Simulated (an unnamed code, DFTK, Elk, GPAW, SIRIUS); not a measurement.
Fitting the PBEsol energy curve of Pt

The structure is cubic, space group Im-3m (No. 229). Conventional cell: a = 3.168 Å, b = 3.168 Å, c = 3.168 Å, α = 90.00°, β = 90.00°, γ = 90.00°. Pt (site symmetry m-3m) has 8 Pt at 2.74 Å as nearest neighbours.

This isn't the form of Pt at room conditions, which is fcc.

The cell was scaled at fixed shape and fractions and run with GPAW, PAW data sets generated for this functional, cutoff 600 eV; PBEsol, k mesh 12 × 12 × 12 on the cell of 1 atom, fermi-dirac occupations of 0.05 eV, no spin polarisation, no spin-orbit coupling. Energies are those that the program minimises, any entropy of the smearing included. For a metal such a mesh isn't converged to the digits shown.

| V (Å³/atom) | energy over the lowest row (meV/atom) |
| --- | --- |
| 14.9498 | 2.23 |
| 15.2678 | 0.00 |
| 15.5859 | 8.73 |
| 15.9040 | 27.06 |
| 16.2221 | ? |
| 16.5402 | 87.76 |
| 16.8582 | 128.12 |

Task: Fit the third-order Birch-Murnaghan form, give V0, B0 and B′, and predict the energy left open.

Result: With y = (V0/V)^(2/3), E = E0 + (9 V0 B0/16) [(y - 1)³ B′ + (y - 1)² (6 - 4y)]. Least squares through the rows shown give V0 = 15.1684 Å³/atom, E0 = -0.55 meV, B0 = 274.3 GPa (1 eV/Å³ = 160.218 GPa) and B′ = 5.40, with a largest miss of 0.03 meV. At V = 16.2221 the form with these constants gives 53.74 meV; the run gave 53.76 meV an atom. Other set-ups at this level, from all their volumes (Å³/atom, GPa): DFTK, PseudoDojo SR PBEsol 0.4.1 standard (PBEsol): V0 15.167, B0 278.9; Elk, all-electron APW+lo, large basis: V0 15.199, B0 279.8; the unnamed code, all-electron LAPW, scalar-relativistic: V0 15.193, B0 277.8; SIRIUS, PseudoDojo 0.4.1 PBEsol standard (scalar relativistic): V0 15.167, B0 278.9.

Wall-clock times: PBEsol equation of state in the unnamed code, 65 s on one thread. Each time covers all that its run computed. The hosts were shared with other jobs. The unnamed code was a development build.
